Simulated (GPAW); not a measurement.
# Si2W (I4/mmm) in GPAW: notebook

Aim: see how the results for Si2W move with the level of theory and the settings. Levels: PBE, r2SCAN+D4. Tasks: single point, relaxation of cell and atoms.

Everything below comes from runs of GPAW 26.7.0. Logs are shortened: lines on timing, memory, paths and dates and some standing lists are left out, and cuts for length are marked. The log counts tension as positive stress, the text compression.

## Step 1: Starting point

It takes space group I4/mmm (No. 139, tetragonal). Conventional cell: a = 3.214 Å, b = 3.214 Å, c = 7.830 Å, α = 90.00°, β = 90.00°, γ = 90.00°. Around W (site symmetry 4/mmm) lie 10 Si at 2.62 Å. Around Si (site symmetry 4mm) lie 5 Si at 2.59 to 2.63 Å and 5 W at 2.62 Å.

## Step 2: Single point, PBE

run.py

```python
from ase.dft.bandgap import bandgap
from ase.io import read, write
from ase.units import GPa
from gpaw import GPAW, PW

atoms = read('POSCAR')

calc = GPAW(mode=PW(600),
            xc='PBE',
            kpts={'size': (12, 12, 12), 'gamma': True},
            occupations={'name': 'methfessel-paxton', 'order': 0, 'width': 0.012},
            nbands=23,
            convergence={'density': 1e-05, 'energy': 1e-05},
            maxiter=150,
            txt='gpaw.txt')
atoms.calc = calc
energy = atoms.get_potential_energy()
forces = atoms.get_forces()
stress = atoms.get_stress()
calc.write('gs.gpw')
write('result.traj', atoms)
print(f'Energy: {energy:.6f} eV')
print('Forces (eV/A):')
print(forces.round(4))
print('Stress (GPa):', (stress / GPa).round(3))
print('Fermi level:', round(calc.get_fermi_level(), 4), 'eV')
print(f'Gap: {bandgap(calc)[0]:.4f} eV, direct: {bandgap(calc, direct=True)[0]:.4f} eV')
```

POSCAR

```
Si2W
1.0
   -1.6069000000      1.6069000000      3.9149500000
    1.6069000000     -1.6069000000      3.9149500000
    1.6069000000      1.6069000000     -3.9149500000
W Si
1 2
Direct
    0.0000000000      0.0000000000      0.0000000000
    0.6653000000      0.6653000000      0.0000000000
    0.3347000000      0.3347000000      0.0000000000
```

Potentials or basis: GPAW PAW data sets (gpaw-data 1.2.1), pw.

On the command line:

```console
> OMP_NUM_THREADS=1 python run.py
```

gpaw.txt:

```text
__  _  _
 | _ |_)|_||  |
 |__||  | ||/\| - 26.7.0

Input parameters:
  mode=PW(ecut=600.0),
  convergence={'density': 1e-05, 'energy': 1e-05},
  kpts=MonkhorstPack(size=(12, 12, 12), gamma=True),
  maxiter=150,
  nbands=23,
  occupations=Occupations(name='methfessel-paxton', order=0, width=0.012),
  xc=XC(name='PBE')

Diagonalizing LCAO Hamiltonian
Converting LCAO to pw mode

       Si

       Si

       W

Atoms  # Å, Bohr magnetons
|   | symbol |         x |         y |        z |    initial magnetic moments |
|---|--------|-----------|-----------|----------|-----------------------------|
| 0 |      W |  0.000000 |  0.000000 | 0.000000 | ( 0.0000,  0.0000,  0.0000) |
| 1 |     Si | -0.000000 |  0.000000 | 5.209232 | ( 0.0000,  0.0000,  0.0000) |
| 2 |     Si |  0.000000 | -0.000000 | 2.620668 | ( 0.0000,  0.0000,  0.0000) |

Unit cell  # Å
| periodic |         x |         y |         z |  lengths |     angles |
|----------|-----------|-----------|-----------|----------|------------|
|      yes | -1.606900 |  1.606900 |  3.914950 | 4.526708 | 138.415317 |
|      yes |  1.606900 | -1.606900 |  3.914950 | 4.526708 | 138.415317 |
|      yes |  1.606900 |  1.606900 | -3.914950 | 4.526708 |  60.267513 |

Number of symmetries: 16
Symmetry operations  # r_c * U_cc + t_c -> r_c
|    | kind |            matrix            |
|----|------|------------------------------|
|  0 |  σ   |  1, 1, 1,  0, 0,-1,  0,-1, 0 |
|  1 |  C4  |  1, 1, 1,  0, 0,-1, -1, 0, 0 |
|  2 |  E   |  1, 0, 0,  0, 1, 0,  0, 0, 1 |
|  3 |  σ   |  1, 0, 0,  0, 1, 0, -1,-1,-1 |
|  4 |  σ   |  0, 1, 0,  1, 0, 0,  0, 0, 1 |
|  5 |  C2  |  0, 1, 0,  1, 0, 0, -1,-1,-1 |
|  6 |  C2  |  0, 0, 1, -1,-1,-1,  1, 0, 0 |
|  7 |  S4  |  0, 0, 1, -1,-1,-1,  0, 1, 0 |
|  8 |  C4  |  0, 0,-1,  1, 1, 1,  0,-1, 0 |
|  9 |  σ   |  0, 0,-1,  1, 1, 1, -1, 0, 0 |
| 10 |  σ   |  0,-1, 0, -1, 0, 0,  1, 1, 1 |
| 11 |  C2  |  0,-1, 0, -1, 0, 0,  0, 0,-1 |
| 12 |  C2  | -1, 0, 0,  0,-1, 0,  1, 1, 1 |
| 13 |  i   | -1, 0, 0,  0,-1, 0,  0, 0,-1 |
| 14 |  S4  | -1,-1,-1,  0, 0, 1,  1, 0, 0 |
| 15 |  C2  | -1,-1,-1,  0, 0, 1,  0, 1, 0 |

BZ-sampling:
  Number of BZ points: 1728
  Number of IBZ points: 163

  Monkhorst-Pack size: [12, 12, 12]
  Monkhorst-Pack shift: [0.041666666666666664, 0.041666666666666664, 0.041666666666666664]

K-points  # in reciprocal-cell coordinates
|     |                                coordinates |     weight |
|-----|--------------------------------------------|------------|
|   0 | ( -0.00000000,  -0.00000000,  -0.00000000) | 0.00057870 |
|   1 | (  0.08333333,  -0.08333333,  -0.00000000) | 0.00231481 |
|   2 | (  0.08333333,  -0.08333333,   0.08333333) | 0.00231481 |
|   3 | (  0.08333333,  -0.00000000,  -0.00000000) | 0.00462963 |
|   4 | (  0.08333333,   0.08333333,  -0.08333333) | 0.00115741 |
|   5 | (  0.16666667,  -0.16666667,  -0.00000000) | 0.00231481 |
|   6 | (  0.16666667,  -0.16666667,   0.08333333) | 0.00462963 |
|   7 | (  0.16666667,  -0.16666667,   0.16666667) | 0.00231481 |
|   8 | (  0.16666667,  -0.08333333,  -0.00000000) | 0.00925926 |
|   9 | (  0.16666667,  -0.08333333,   0.08333333) | 0.00462963 |
| ... |                                            |            |
| 162 | (  0.50000000,   0.50000000,   0.50000000) | 0.00057870 |

Plane wave coefficients: 1372
Cutoff: 600.0 eV

Spin-components: 1 (collinear spins)
Bands:           23
Projectors:      16
Spin-degeneracy: 2
Datatype:        complex128

Parallelization:
  kpt:    1
  domain: 1
  band:   1

Density:
  Valence electrons: 22.0
  Components: 1
  Grid points: [27 27 27]
  Charge: 0.0  # |e|

Potential:
  Grid points: [27 27 27]

species:
  W:
    name:    Tungsten
    Z:       74.0
    valence: 14
    core:    60
    charge:  0.0  # [|e|]
    compensation charges:
      type: gauss
      rc: 0.40  # [Å]
      lmax: 2
    cutoffs:
      filter: 2.36  # [Å]
      core: 3.02  # [Å]
    projectors
    | kind |    occ | energy [eV] | rcut [Å] |
    |------|--------|-------------|----------|
    |   5s |  2.000 |     -78.830 |    1.344 |
    |   6s |  2.000 |      -5.697 |    1.344 |
    |   5p |  6.000 |     -43.233 |    1.355 |
    |   6p |  0.000 |      -1.367 |    1.355 |
    |   5d |  4.000 |      -4.494 |    1.228 |
    |    d |        |      22.717 |    1.228 |

    Using partial waves for W as LCAO basis

  Si:
    name:    Silicon
    Z:       14.0
    valence: 4
    core:    10
    charge:  0.0  # [|e|]
    compensation charges:
      type: gauss
      rc: 0.33  # [Å]
      lmax: 2
    cutoffs:
      filter: 1.86  # [Å]
      core: 2.06  # [Å]
    projectors
    | kind |    occ | energy [eV] | rcut [Å] |
    |------|--------|-------------|----------|
    |   3s |  2.000 |     -10.812 |    1.058 |
    |   3p |  2.000 |      -4.081 |    1.058 |
    |    s |        |      16.399 |    1.058 |
    |    p |        |      23.130 |    1.058 |
    |    d |        |       0.000 |    1.058 |

    Using partial waves for Si as LCAO basis

Reference energy: -454544.360156  # eV

eigensolver:
  PPCG
  Converge bands: occupied
  niter=2

density mixing:
  MSR1-Mixer
  Pratt-step length: 0.05
  Maximum mixing coefficient: 0.75
  Old densities: 10
  SVD Regularization: 0.005
  Good broyden scale: 1.0
  Trust region scale: 1.0
  Backstep threshold: 4.0
  History deletion threshold: 6.0
  Fourier metric: weight=20.0, sigma=0.015

occupation numbers:
  Methfessel-Paxton:
    width: 0.0120  # eV
    order: 0

poisson solver:
  ecut: 4800.0  # eV

xc functional:
  name: PBE with 2 nearest neighbor stencil

convergence criteria:
- Maximum integral of absolute [dens]ity change: 1e-05 electrons / valence electron
- Maximum [total energy] change in last 3 cyles: 1e-05 eV / valence electron
- Maximum integral of absolute [eigenst]ate change: 4e-08 eV^2 / valence electron
maximum number of iterations: 150

SCF iterations
|iter     | |      energy | eigst |  dens |
|---------|-|-------------|-------|-------|
|iter:   1| |  -23.416623 | +0.24 |       |
|iter:   2| |  -23.407928 | -2.60 | -1.19 |
|iter:   3| |  -23.362604 | -2.40 | -1.22 |
|iter:   4| |  -23.368950 | -3.04 | -1.79 |
|iter:   5| |  -23.367179 | -3.89 | -2.29 |
|iter:   6| |  -23.367210 | -4.58 | -2.52 |
|iter:   7| |  -23.367212c| -6.40 | -3.47 |
|iter:   8| |  -23.367212c| -7.83c| -4.17 |
|iter:   9| |  -23.367212c| -8.36c| -4.98 |
|iter:  10| |  -23.367212c| -9.11c| -5.76c|

Converged in 10 steps
Energy contributions relative to reference atoms: (reference = -454544.360156)

Energy contributions:
  Kinetic:          21.074474
  Coulomb:         -17.153216
  Zero:             -0.074373
  External:          0.000000
  Xc:              -27.214084
  Entropy:          -0.000026
  Spinorbit:         0.000000
  ----------------------------
  Free energy:     -23.367225
  Extrapolated:    -23.367212

dipole moment: (-12.932846, -12.932846, 2.437421)  # |e|*Ang

Fermi level: 12.732
Eigenvalues  # (at kpt = [-0.000, -0.000, -0.000])
| band index |      eig [eV] | occ [0-2] |
|------------|---------------|-----------|
|          0 |       -60.950 |     2.000 |
|        ... |               |           |
|          2 |       -25.459 |     2.000 |
|          3 |       -25.459 |     2.000 |
|          4 |        -1.374 |     2.000 |
|          5 |         5.846 |     2.000 |
|          6 |         8.949 |     2.000 |
|          7 |         9.372 |     2.000 |
|          8 |         9.860 |     2.000 |
|          9 |         9.860 |     2.000 |
|         10 |        13.310 |     0.000 |
|         11 |        15.452 |     0.000 |
|         12 |        15.632 |     0.000 |
|         13 |        15.759 |     0.000 |
|         14 |        15.759 |     0.000 |
|         15 |        17.323 |     0.000 |
|         16 |        18.389 |     0.000 |
|         17 |        18.389 |     0.000 |
|        ... |               |           |
|         22 |        27.379 |     0.000 |

No gap
No difference between direct/indirect transitions

Forces  # eV/Ang
|        x |        y |        z |
|----------|----------|----------|
| -0.00000 | -0.00000 | -0.00000 |  # W    0
|  0.00000 | -0.00000 |  0.09278 |  # Si   1
|  0.00000 | -0.00000 | -0.09278 |  # Si   2

Stress tensor  # eV/Ang^3
|         x |         y |         z |
|-----------|-----------|-----------|
| -0.023102 |  0.000000 |  0.000000 |
|  0.000000 | -0.023102 | -0.000000 |
|  0.000000 | -0.000000 | -0.028151 |

# Writing to gs.gpw (mode='')
```

Run time: 2.6 min. Hardware: 1 thread of Arm Neoverse V1, shared host; peak memory 0.28 GiB.

What came out:

* Free energy: -23.3672 eV
* Pressure: 4.0 GPa
* Largest force: 0.093 eV/Å
* Band gap on the k mesh: none (metal or under the smearing width)

Forces on the atoms (eV/Å):
```
W    0.000  0.000  0.000
Si   0.000  0.000  0.093
Si   0.000  0.000 -0.093
```

Stress tensor (GPa, compression positive):
```
3.70 0.00 0.00
0.00 3.70 0.00
0.00 0.00 4.51
```

Levels at points of the mesh, in eV from the Fermi level:
```csv
k point,band 9,band 10,band 11,band 12,band 13,band 14
"(0.00, 0.00, 0.00)",-2.87,-2.87,0.58,2.72,2.90,3.03
"(0.50, 0.00, 0.50)",-2.83,-2.79,-0.47,2.66,2.76,3.91
"(0.50, 0.50, 0.00)",-5.03,-3.28,-1.81,2.76,2.91,3.10
"(0.50, 0.50, 0.50)",-0.88,-0.88,-0.53,-0.53,0.76,4.48
```

## Step 3: Relaxation of cell and atoms, r2SCAN+D4

run.py

```python
from ase.calculators.mixing import SumCalculator
from ase.filters import FrechetCellFilter
from ase.io import write
from ase.optimize import LBFGS
from ase.spacegroup import crystal
from dftd4.ase import DFTD4
from gpaw import GPAW, PW

# W 2a
# Si 4e
atoms = crystal(['W', 'Si'],
                basis=[[0.0, 0.0, 0.0],
                       [0.5, 0.5, 0.1653]],
                spacegroup=139, setting=1,  # I4/mmm
                cellpar=[3.2138, 3.2138, 7.8299, 90.0, 90.0, 90.0],
                primitive_cell=True)

calc = GPAW(mode=PW(600),
            xc='MGGA_X_R2SCAN+MGGA_C_R2SCAN',
            kpts={'size': (7, 7, 7), 'gamma': True},
            occupations={'name': 'fermi-dirac', 'width': 0.05},
            nbands=23,
            convergence={'density': 1e-05, 'energy': 1e-05},
            maxiter=150,
            txt='gpaw.txt')
atoms.calc = SumCalculator([calc, DFTD4(method='r2scan')])
opt = LBFGS(FrechetCellFilter(atoms), trajectory='relax.traj', logfile='-')
done = opt.run(fmax=0.05, steps=40)
calc.write('gs.gpw')
write('result.traj', atoms)
print('Converged:', done)
print('Cell:', atoms.cell.cellpar().round(4))
print('Volume:', round(atoms.get_volume(), 4))
print(atoms.get_scaled_positions().round(5))
```

Potentials or basis: GPAW PAW data sets (gpaw-data 1.2.1), pw.

On the command line:

```console
> OMP_NUM_THREADS=1 python run.py
```

Wall time 8.8 min (1 thread of Intel Xeon 6975P-C (Granite Rapids), shared host); peak memory 0.71 GiB.

Results (log left out):

```yaml
Free_energy: -44.1340 eV
Relaxed_volume: 13.37 Å³/atom
Relaxed_cell: a = 4.511 Å, b = 4.511 Å, c = 4.511 Å, α = 138.34°, β = 138.34°, γ = 60.38°
Space_group_after_relaxing_to_0.05_Å: I4/mmm (No. 139)
Energy_gained_by_relaxing: 0.8 meV/atom
Ionic_steps: 3
Pressure_after_relaxing: 0.0 GPa
Largest_force_after_relaxing: 0.021 eV/Å
Band_gap_on_the_k_mesh: none (metal or under the smearing width)
Dispersion_energy_per_atom: -0.194 eV
```

Forces on the atoms (eV/Å):
```
W    0.000  0.000  0.000
Si   0.000  0.000  0.021
Si   0.000  0.000 -0.021
```

Stress tensor (GPa, compression positive):
```
 0.10  0.00  0.00
 0.00  0.10  0.00
 0.00  0.00 -0.14
```

The path:
| step | energy change (eV) | largest force (eV/Å) | pressure (GPa) | volume (Å³) |
| --- | --- | --- | --- | --- |
| 1 | 0.0000 | 0.0377 | -1.94 | 40.44 |
| 2 | -0.0011 | 0.0182 | -1.37 | 40.34 |
| 3 | -0.0023 | 0.0207 | 0.02 | 40.12 |

Final structure:
```
W Si
1.0
    -1.60382    1.60383    3.89884
     1.60383   -1.60382    3.89884
     1.60382    1.60382   -3.89884
W Si
1 2
Direct
  0.00000 0.00000 0.00000
  0.66512 0.66512 0.00000
  0.33488 0.33488 0.00000
```

Levels at points of the mesh, in eV from the Fermi level:
```tsv
k point	band 7	band 8	band 9	band 10	band 11	band 12	band 13	band 14	band 15	band 16
(0.00, 0.00, 0.00)	-3.77	-3.33	-2.99	-2.99	0.65	3.14	3.21	3.26	3.26	5.07
```

Caveat: the k mesh is coarse (spacing up to 0.39 Å⁻¹), so the values aren't converged; the real-space grid changes only in steps as the cell moves; the PAW data sets were made with another functional, which shifts forces and pressure a little; pairwise dispersion overbinds metals, which lowers pressure and volume.
